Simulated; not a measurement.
# BeS: what symmetry allows forces and stress to be

```
Be S
1.0
     0.00000    2.42500    2.42500
     2.42500    0.00000    2.42500
     2.42500    2.42500    0.00000
Be S
1 1
Cartesian
  0.0000 0.0000 0.0000
  3.6375 3.6375 3.7275
```

These are results of DFT PBE, scalar-relativistic, plane waves, PAW, not measurements.

Plane waves to 420 eV, a k mesh through Γ of 8×8×8 on the computed 2-atom cell and Gaussian smearing (0.02 eV); no spin polarisation.

This distorted cell has space group Imm2, with 4 operations.

Task: Without a calculation: in which directions can each atom feel a force?

Result: A force must be left unchanged by every operation that keeps its atom in place, so it lies in the space that those operations leave fixed. Atoms that the group maps onto each other feel forces of one size.
```tsv
atom	site symmetry	operations at the site	equivalent to atom	allowed force (Cartesian)
Be1	mm2	4	1	along (0.00, 0.00, 1.00)
S2	mm2	4	2	along (0.00, 0.00, 1.00)
```

That leaves 2 independent force components of 6, tied by 1 condition that the forces sum to zero, so 1 remains. A relaxation in this cell that keeps the symmetry moves the atoms in these directions alone.

Task: And the stress tensor?

Result: It must be invariant under the point group, which leaves 3 independent components: yz, xz vanish; xx = yy.

Task: Do the computed values obey this?

Result: Yes. Forces (eV/Å):
```
Be1  0.000  0.000  0.754
S2   0.000  0.000 -0.754
```

Stress (GPa, compression positive, xx yy zz yz xz xy): 2.09 2.09 1.75 0.00 0.00 2.28. The program imposes the same operations on density, forces and stress, so this confirms the analysis and is no independent test of the calculation.

Cost: the PBE single point behind this (2 atoms in its input) took 1.4 s (wall time) on one thread (processor not recorded). The program was a development build.
